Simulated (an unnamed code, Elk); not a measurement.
What spin–orbit coupling does to the bands of Si2Mo

```
Si Mo
1.0
    -1.60000    1.60000    3.93050
     1.60000   -1.60000    3.93050
     1.60000    1.60000   -3.93050
Si Mo
2 1
Cartesian
  0.0000 0.0000 2.6177
  0.0000 0.0000 5.2433
  0.0000 0.0000 0.0000
```

Atoms are numbered in the order listed.

The cell is COD entry 1010282, as deposited and not checked against the literature; nothing was relaxed. It is an old determination, and later ones may differ.

Methods: DFT, PBE, all-electron APW+lo, Dirac cores, scalar-relativistic bands (Elk 11.2.3 with local patches); DFT, PBE, all-electron APW+lo, Dirac cores, scalar-relativistic bands with second-variational spin-orbit coupling (Elk 11.2.3 with local patches).

Sampling and basis: a Γ-centred 14×14×14 k mesh, Fermi–Dirac smearing of 0.0272 eV, R·Kmax = 8 on the mean sphere radius, lmax = 10, no spin polarisation; local orbitals for empty d or f shells were added to the species files; the unnamed code's LAPW agrees with Elk's plain run of this crystal in finding no gap (where the two part, Elk's levels and gaps are left out).

Levels between -4 and 3 eV, each run counted from its own valence-band top where it has a gap, else its Fermi level. Scalar levels are listed once for both spins; with the coupling every spinor state is counted. Levels near the edges of the range can cross them.

Task: At Γ (0.000, 0.000, 0.000) the scalar-relativistic levels are -3.49, -3.04, -2.68 (×2), 0.39. What are they with spin–orbit coupling?

Result: -3.49 (×2), -3.05 (×2), -2.71 (×2), -2.65 (×2), 0.39 (×2).

Task: At S0 (-0.291, 0.291, 0.291) the scalar-relativistic levels are -2.81, -2.44, -2.35, -0.45, 1.49. What are they with spin–orbit coupling?

Result: -2.81 (×2), -2.44 (×2), -2.35 (×2), -0.45 (×2), 1.49 (×2).

Task: At M (0.500, 0.500, -0.500) the scalar-relativistic levels are -3.53, -2.31, -0.61 (×2), -0.54 (×2), 0.53. What are they with spin–orbit coupling?

Result: -3.53 (×2), -2.32 (×2), -0.65 (×2), -0.59 (×2), -0.57 (×2), -0.50 (×2), 0.53 (×2).

Wall time of the runs with 3 atoms in the input: unnamed code, 2.1 min on one thread of Intel Xeon Platinum 8375C (Ice Lake). The hosts were shared with other jobs. The unnamed code was a development build.
